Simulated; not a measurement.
Sr3SnO, 5 atoms in the cell. The structure is cubic, space group Pm-3m (No. 221). Conventional cell: a = 5.120 Å, b = 5.120 Å, c = 5.120 Å, α = 90.00°, β = 90.00°, γ = 90.00°. Sn (site symmetry m-3m) is surrounded by 12 Sr at 3.62 Å. Sr (site symmetry 4/mmm) is surrounded by 2 O at 2.56 Å. O (site symmetry m-3m) is surrounded by 6 Sr at 2.56 Å. 

- Program: an electronic-structure code
- Task: band structure
- Functional: PBE
- Potentials or basis: SPMS NC
- Cutoff: 1034 eV (not typed: the program's choice for these potentials)
- k mesh: 5 × 5 × 5
- Occupations: fermi-dirac, width 0.05 eV
- Spin: no spin polarisation
- Path: [["G", "X", "M", "G", "R", "X"], ["M", "R"]]
- Points for each segment of the path: 14

Potentials or basis: SPMS NC.

Run with:

```bash
$ dft run input.yaml --threads 2 --pin off --max-ram 5120MiB --backend cpu --events-out ev --progress --plain --runs-dir out
```

Hardware: 2 threads of AMD EPYC 7B13 (Zen 3) (shared host).

**Question.** Estimate the wall time of this run.

**Answer.** Wall time 15 s on 2 threads of AMD EPYC 7B13 (Zen 3), on a shared host, peak memory 1.1 GiB. Counts: scf iterations 9, plane waves 10131, k points 10, bands 37.
